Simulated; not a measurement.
# Na2S (P6_3/mmc): exact exchange against the cheap answer, part 3 of 3

How far do hybrid functionals move Na2S (P6_3/mmc) from its cheap description, and at what price?

DFT at several levels, plane waves, PAW. The steps go on from the part before.

## Step 5: B3LYP

Contents of input.yaml:

```yaml
crystal:
  lattice:
    - [4.4386880047, 0.0, 0.0]
    - [-2.2193440023, 3.8440165716, 0.0]
    - [0.0, 0.0, 5.7841544225]
  atoms:
    - { symbol: Na, position: [0.0, 0.0, 0.0] }
    - { symbol: Na, position: [0.0, 0.0, 0.5] }
    - { symbol: Na, position: [0.3333333333, 0.6666666667, 0.75] }
    - { symbol: Na, position: [0.6666666667, 0.3333333333, 0.25] }
    - { symbol: S, position: [0.3333333333, 0.6666666667, 0.25] }
    - { symbol: S, position: [0.6666666667, 0.3333333333, 0.75] }
basis:
  ecutwfc: 420
  ecutrho_ratio: 4
kpoints:
  mp_grid: { grid: [4, 4, 2] }
hamiltonian:
  xc: b3lyp
scf:
  occupations: { method: gaussian, width: 0.05 }
  n_extra_bands: 15
output:
  forces: true
  stress: true
  eigenvalues: true
  populations: true
  dos: { projected: true, de: 0.02 }
  write_density: true
  write_potential: true
  elf: true
  volumetric_format: npy
```

The run is started by

```bash
dft run input.yaml --threads 4 --pin off --max-ram 8192MiB --backend cpu --events-out ev --progress --plain --runs-dir out
```

What it wrote:

```text
Warning: output.stress: scf.convergence.dr2_threshold = 1e-7 eV (the SCF's general default) is looser than the 6e-10 eV advised for a printed stress (1e-10 eV for each atom of the cell: 6). What an SCF threshold leaves in a stress goes as its square root, and in the free energy as the threshold itself, and one threshold admits the most on a small cell: of the crystals measured, under no hybrid functional and no lock of the moments, on runs that ended without the residual-converged pass, on stresses that held no estimate of that error, the worst erred by over 100 MPa in a component at 1e-7 eV an atom and by under 5 at 1e-10. Set scf.convergence.dr2_threshold to 6e-10 eV or tighter. The threshold is an SCF's pass mark: one that does not reach it within its budget of iterations ends unconverged, or closes short of it on a stop that the run arms, and scf.convergence.dr2_threshold's page says what that costs each kind of run
Warning: output.stress: scf.exx.energy_threshold = 1e-6 eV is looser than the 6e-8 eV advised for a stress under a hybrid functional (1e-8 eV for each atom of the cell: 6). Every SCF of the exchange loop can meet its threshold on dr2 while the loop round them stops early: no threshold on dr2 bounds what that leaves in the stress. Set scf.exx.energy_threshold to 6e-8 eV or tighter. The threshold is the loop's pass mark: a loop that does not reach it within its budget of cycles ends unconverged, and scf.exx.energy_threshold's page has the law
Warning: RAYON_NUM_THREADS=4 ignored (pool sized by the plan → 4); use --threads N
scf.n_extra_bands = 15 over 24 filled bands (N_el = 48.0): the run solves 39 bands
Engine: dft, aarch64-unknown-linux-gnu
Pseudopotentials: kind: paw
Pseudopotential: Na, paw, valence charge 9, recommended cutoff 420 eV (normal), Na.paw
Pseudopotential: S, paw, valence charge 6, recommended cutoff 420 eV (normal), S.paw
Functional definition: B3LYP
  parameter a0 = 0.2
  parameter ax = 0.72
  parameter ac = 0.81
  exchange = (1 - a0 - ax)*slater_x + ax*b88_x + a0*exact_x
  correlation = (1 - ac)*vwn_rpa_c + ac*lyp_c
Crystal: 6 atoms, lattice volume = 98.692 Å³
Basis set: ecut = 420 eV, 1945 PW (Γ), exchange–correlation on 60×60×80 points (8 copies of the dense FFT grid, shifted against one another)
Bands: 39, of which v1, the nominal top of the filled ones, is band 24 counted from 1 (23 counted from 0)
Symmetry: 24 space group operations
Space group: P63/mmc (ITA 194), of the structure as read, at distance tolerance 4.6e-5 Å
k-points: 8 of 32
Non-local potential: Na, projectors of the file, l = 0: 3, l = 1: 2, l = 2: 1
Non-local potential: S, projectors of the file, l = 0: 2, l = 1: 2, l = 2: 2
PAW form: soft (Blöchl's): semilocal exchange-correlation on the pseudo side does not see the compensation charge
PAW frozen core: Na, regenerated for the run's functional, and the local potential with it (the file was generated under x = pbe(κ = 0.804, μ = 0.2195149727645171), c = pbe(β = 0.06672455060314922))
PAW frozen core: S, regenerated for the run's functional, and the local potential with it (the file was generated under x = pbe(κ = 0.804, μ = 0.2195149727645171), c = pbe(β = 0.06672455060314922))
PAW one-centre angular grid: Na, 110 points (default); XC on 64 Gauss nodes
PAW one-centre angular grid: S, 110 points (default); XC on 64 Gauss nodes
Initial density: superposition of atomic densities (neutral atoms: chi_scale 0, normalization atom), corrected by the library's trained network
Initial wavefunctions: pseudopotential atomic-orbital guess
Functional: x = 0.1 slater + 0.9 b88, c = 0.19 vwn_rpa + 0.81 lyp, warm-up for x = 0.08 slater + 0.72 b88 + 0.2 exact, c = 0.19 vwn_rpa + 0.81 lyp
SCF iter   1: F=—  HF=-7774.582127 eV  |F-HF|=—  |Δ(HF+E_count)|=         —  Δρ=4.78e-3  dr2=3.11e-2  ethr=1.77e-3  ⟨swp⟩=9.4  Hψ=1452  notcnv=0
preconditioner: auto → none  [insulator: Δε(μ)=2.595 eV  Ē_g=13.171 eV  σ=0.050 eV  W_gap=1.00  n_scr=22 (ndim 8)  ℏωp=15.0 eV  f_vac=0.000  D(μ)=0.00/eV (n_scr^D=0)]
iter 2 solved again at ethr=6.04e-6 eV; its pass at ethr=6.49e-5 eV (dr2=2.90e-3 eV) is discarded
SCF iter   2: F=—  HF=-7774.572710 eV  |F-HF|=—  |Δ(HF+E_count)|=   9.42e-3  Δρ=1.42e-3  dr2=2.91e-3  ethr=6.04e-6  ⟨swp⟩=2.1  Hψ=1226  notcnv=0  defer=1
SCF iter   3: F=-7774.571856 eV  HF=-7774.571843 eV  |F-HF|=1.31e-5  |Δ(HF+E_count)|=   8.67e-4  Δρ=1.51e-4  dr2=1.77e-5  ethr=6.04e-6  ⟨swp⟩=3.0  Hψ=569  notcnv=0
SCF 1 stopped early in 3 iterations: F = -7774.571856 eV  dr2 = 1.77e-5
Initial density: handed on by an earlier stage of this run
Initial wavefunctions: those handed on with the density
Functional: x = 0.08 slater + 0.72 b88 + 0.2 exact, c = 0.19 vwn_rpa + 0.81 lyp
Frozen-core exchange: fock
SCF iter   1: F=—  HF=-7778.824187 eV  |F-HF|=—  |Δ(HF+E_count)|=         —  Δρ=4.64e-3  dr2=1.15e-2  ethr=3.70e-7  ⟨swp⟩=8.1  Hψ=1500  notcnv=0
preconditioner: auto → none  [insulator: Δε(μ)=3.917 eV  Ē_g=15.081 eV  σ=0.050 eV  W_gap=1.00  n_scr=22 (ndim 8)  ℏωp=15.0 eV  f_vac=0.000  D(μ)=0.00/eV (n_scr^D=0)]
SCF iter   2: F=—  HF=-7778.817666 eV  |F-HF|=—  |Δ(HF+E_count)|=   6.52e-3  Δρ=1.13e-3  dr2=1.34e-3  ethr=3.70e-7  ⟨swp⟩=4.0  Hψ=825  notcnv=0
SCF iter   3: F=—  HF=-7778.821895 eV  |F-HF|=—  |Δ(HF+E_count)|=   4.23e-3  Δρ=6.07e-4  dr2=2.66e-4  ethr=3.70e-7  ⟨swp⟩=3.0  Hψ=696  notcnv=0
SCF iter   4: F=—  HF=-7778.821809 eV  |F-HF|=—  |Δ(HF+E_count)|=   8.58e-5  Δρ=1.35e-4  dr2=1.60e-5  ethr=3.70e-7  ⟨swp⟩=3.1  Hψ=605  notcnv=0
SCF iter   5: F=-7778.821833 eV  HF=-7778.821837 eV  |F-HF|=3.85e-6  |Δ(HF+E_count)|=   2.76e-5  Δρ=2.08e-5  dr2=8.60e-7  ethr=2.53e-8  ⟨swp⟩=3.5  Hψ=701  notcnv=0  defer=1
SCF 2 stopped early in 5 iterations: F = -7778.821833 eV  dr2 = 8.60e-7
hybrid outer 1: dexx = +4.633e-3 eV, tail = 1.16e-5 eV
Frozen-core exchange: fock
SCF iter   1: F=—  HF=-7778.821759 eV  |F-HF|=—  |Δ(HF+E_count)|=         —  Δρ=4.24e-5  dr2=1.12e-6  ethr=1.21e-7  ⟨swp⟩=5.6  Hψ=826  notcnv=0
preconditioner: auto → none  [insulator: Δε(μ)=3.939 eV  Ē_g=15.081 eV  σ=0.050 eV  W_gap=1.00  n_scr=22 (ndim 8)  ℏωp=15.0 eV  f_vac=0.000  D(μ)=0.00/eV (n_scr^D=0)]
SCF iter   2: F=—  HF=-7778.821759 eV  |F-HF|=—  |Δ(HF+E_count)|=   5.09e-7  Δρ=4.20e-6  dr2=1.88e-8  ethr=1.90e-9  ⟨swp⟩=3.0  Hψ=688  notcnv=0
SCF iter   3: F=-7778.821759 eV  HF=-7778.821759 eV  |F-HF|=7.25e-9  |Δ(HF+E_count)|=   8.98e-8  Δρ=3.42e-6  dr2=5.52e-9  ethr=9.28e-12  ⟨swp⟩=4.2  Hψ=941  notcnv=0  defer=1
SCF 3 converged in 3 iterations: F = -7778.821759 eV  dr2 = 5.52e-9
  Residual-converged pass: ⟨swp⟩=2.0  Hψ=393  notcnv=0  max |occ|·‖R‖ = 2.3e-6 eV (tolerance 2.4e-6 eV)  dr2=5.52e-9  dr2_onsite=3.41e-9  max |Δocc| = 0.0e0
hybrid outer 2: dexx = +9.185e-8 eV, tail = 1.99e-8 eV, Δε = 1.74e-3 eV (about 1.10e-4 eV left of the loop's levels)
hybrid SCF converged: 2 outer / 8 inner (+3 warm-up), last move |dexx| = 9.19e-8 eV, tail = 1.99e-8 eV
Stability not checked: this state was not tested for a lower state beside it, because the functional holds exact exchange (a hybrid, or Hartree-Fock), whose exchange loop this test does not read (fock_operator; see scf.lower_state_search)
Free energy (F): -7778.821759 eV
Frozen-core exchange: fock
Harris-Foulkes:  -7778.821759 eV  (|F-HF|=7.25e-9)
Internal energy: -7778.821759 eV  (E = F + TS)
E sigma→0 (E₀):  -7778.821759 eV
Fermi energy:    7.152937 eV
--- Per-component energies (eV) ---
  E_band       = -874.673882
  E_kinetic    = 710.456671
  E_local      = -4942.823334  (includes V_loc(G=0)·N_el)
  E_nonlocal   = 515.584011
  E_hartree    = 1760.083496
  E_xc         = -292.443361
  E_vxc        = -312.629487  (∫ρ·V_xc dr)
  E_exx        = -172.411829  (= α·E_x^exact, valence–valence)
  E_paw        = -2169.497372  (= ΣΔE_a)
  E_vpaw       = -20.610784  (= ΣTr[D̂ρ^β])
  E_aug_tail   = -0.000077  (compensation charges beyond the density's cutoff)
  E_ewald      = -3187.630339
  E_core_change = -0.139624  (= ΣΔE_core)
  E_smearing   = -0.000000  (= −TS)
  E_closure    = 0.000000  (closes the sum)
  Σ components = -7778.821759   (vs F -7778.821759, Δ=0.00e0)
--- Forces (eV/Å), atoms counted from 1 ---
  atom   1  Na    -0.00000000    -0.00000000    -0.00000000
  atom   2  Na     0.00000000    -0.00000000    -0.00000000
  atom   3  Na     0.00000000     0.00000000    -0.00000000
  atom   4  Na    -0.00000000    -0.00000000     0.00000000
  atom   5  S     -0.00000000    -0.00000000     0.00000000
  atom   6  S      0.00000000     0.00000000    -0.00000000
  max |Σ_I F_I| component: 4.63e-18 eV/Å
--- Stress (GPa, compression-positive) ---
       10.419575      -0.000000       0.000000
       -0.000000      10.419575      -0.000000
        0.000000      -0.000000      11.099425
  P = ⅓ Tr σ = 10.6462 GPa (106.462 kbar)
--- Band table (eV; the first three rows and the last of 8) ---
  k-point 0: bands = ["-50.1182", "-50.1005", "-49.1718", "-49.1708", "-20.9906", "-20.8236", "-20.8236", "-20.7915", "-20.7915", "-20.7914", "-19.9275", "-19.9275", "-19.9125", "-19.9125", "-19.8943", "-19.8653", "-7.5057", "-6.5584", "1.9059", "3.4428", "3.4428", "4.1353", "4.1353", "5.1837", "9.1222", "10.7341", "13.1528", "13.1528", "14.0052", "14.0052", "14.3086", "14.3086", "14.5749", "16.6292", "16.6549", "16.6549", "18.0221", "20.4879", "21.9888"]
  k-point 1: bands = ["-50.1093", "-50.1093", "-49.1712", "-49.1712", "-20.8915", "-20.8915", "-20.8076", "-20.8076", "-20.8076", "-20.8076", "-19.9199", "-19.9199", "-19.9199", "-19.9199", "-19.8805", "-19.8805", "-7.0520", "-7.0520", "3.1649", "3.1649", "3.7731", "3.7731", "3.7731", "3.7731", "10.6867", "10.6867", "12.8285", "12.8285", "12.8285", "12.8285", "14.8759", "14.8759", "17.5975", "17.5975", "17.5975", "17.5975", "19.2238", "19.2238", "20.3031"]
  k-point 2: bands = ["-50.1179", "-50.1004", "-49.1717", "-49.1708", "-20.9929", "-20.8271", "-20.8262", "-20.7976", "-20.7921", "-20.7906", "-19.9273", "-19.9252", "-19.9247", "-19.9150", "-19.8866", "-19.8688", "-7.2626", "-6.5655", "2.3081", "2.5813", "3.1912", "3.3059", "4.1783", "4.6916", "10.5761", "11.5137", "12.6769", "13.2138", "13.4414", "13.5271", "14.1063", "15.2389", "15.7598", "16.3680", "18.3468", "19.1189", "19.7660", "20.7844", "21.1609"]
  k-point 7: bands = ["-50.1090", "-50.1090", "-49.1713", "-49.1713", "-20.8936", "-20.8936", "-20.8191", "-20.8191", "-20.8092", "-20.8092", "-19.9303", "-19.9303", "-19.9226", "-19.9226", "-19.8744", "-19.8744", "-6.7671", "-6.7671", "1.9317", "1.9317", "2.9410", "2.9410", "4.4408", "4.4408", "11.6399", "11.6399", "13.2160", "13.2160", "14.1414", "14.1414", "15.0035", "15.0035", "16.9070", "16.9070", "18.0416", "18.0416", "19.6113", "19.6113", "20.8032"]
--- Löwdin populations: 6 sites ---
  site symbol       q [e]
     0     Na      8.3306
     1     Na      8.3306
     2     Na      8.3424
     3     Na      8.3424
     4      S      7.2348
     5      S      7.2348
  spilling = 0.003843 (of n_electrons = 48.000000)
```

Run time: 9.2 s. Hardware: 4 threads of Arm Neoverse V1, shared host; peak memory 0.85 GiB.

Read off: volume 16.449 Å³/atom, pressure 10.65 GPa, mesh gap 3.94 eV.

States per cell in windows of 1 eV (zero at the valence-band top), total and by projection:

| from | to | total | S 3p | Na 3s |
| --- | --- | --- | --- | --- |
| -7 | -6 | 0.00 | 0.00 | 0.00 |
| -6 | -5 | 0.00 | 0.00 | 0.00 |
| -5 | -4 | 0.00 | 0.00 | 0.00 |
| -4 | -3 | 2.02 | 1.57 | 0.39 |
| -3 | -2 | 3.78 | 3.32 | 0.34 |
| -2 | -1 | 4.62 | 4.42 | 0.08 |
| -1 | 0 | 1.58 | 1.54 | 0.01 |
| 0 | 1 | 0.00 | 0.00 | 0.00 |
| 1 | 2 | 0.00 | 0.00 | 0.00 |
| 2 | 3 | 0.00 | 0.00 | 0.00 |
| 3 | 4 | 0.00 | 0.00 | 0.00 |
| 4 | 5 | 0.08 | 0.01 | 0.04 |
| 5 | 6 | 1.80 | 0.20 | 1.20 |
| 6 | 7 | 2.13 | 0.16 | 1.48 |

The projection uses the shells of the potentials' files: it has no valence p orbitals on Na, so such weight is missing from the shares.

Density in a lattice plane of the grid's cell (edges 4.44 and 5.78 Å, at 0.333 of the third edge), which holds Na and S.

Ten even steps from ' ' (0.03 e/Å³) to '@' (18.63 e/Å³):
```
                                    
                                    
                                    
                                    
                                    
                                    
                                    
                                    
                                    
                                    
                                    
                                    
                        ..          
                    ..==**==..      
                    ::##@@##::      
                    ..==**==..      
                      ......        
                                    
                                    
                                    
```
Columns run along the first of these edges and rows up along the second, over one cell in 18 and 20 even steps from the bottom left corner. Atoms in the plane (fractional): Na at (0.67, 0.25), S at (0.67, 0.75).

ELF in the same plane.

Ten even steps from '0' (0.01) to '9' (0.87):
```
000000125789998752
200000268999999986
510001489998889998
610002589984248998
620002689961017998
610002589984248998
510001589999899998
200000268999999986
000000025789998752
000000002345554320
011111000000000000
234444210001110001
567776410146664001
688988510365456301
689998610464246401
688988510365456301
567776410146664001
234444210001110001
011111100000000000
000000001355555310
```
Columns run along the first of these edges and rows up along the second, over one cell in 18 and 20 even steps from the bottom left corner. Atoms in the plane (fractional): Na at (0.67, 0.25), S at (0.67, 0.75).

Both are smooth fields of the valence electrons: close to the nuclei they are not physical.

Outside the cores ELF peaks at 0.88 in the shell around S, 0.9 Å from S.

## Step 6: All levels side by side

The summary covers parts 1 to 3.

| level | exact exchange | gap on the mesh (eV) | change of gap (eV) | pressure (GPa) | wall time | CPU time |
| --- | --- | --- | --- | --- | --- | --- |
| PBE | 0.00 | 2.46 | 0 | 10.5 | 0.87 s | 2.9 s |
| PBE0 form (fraction 1/ε∞) | 0.25 | 4.20 | +1.75 | 9.4 | 41 s | 2.5 min |
| PBE0 form (fraction 0.4) | 0.40 | 5.32 | +2.86 | 8.8 | 12 s | 39 s |
| B3LYP | 0.20 | 3.94 | +1.48 | 10.6 | 9.2 s | 32 s |

Changes count from PBE. Times are on 4 threads of Arm Neoverse V1, shared host; the hybrid runs also made densities of states.

Against 2.46 eV at PBE, the runs with exact exchange give 3.94 (B3LYP) to 5.32 eV (PBE0 form (fraction 0.4)). The pressure spans 8.8 to 10.6 GPa, negative where a level wants a smaller cell on this coarse mesh, whose own error is in all of them. The median run with exact exchange took 13 times the CPU time of the cheap one. Gaps are over this coarse mesh alone, and total energies of different levels can't be compared. The program warned that the SCF threshold is loose for the stress of this hybrid run.
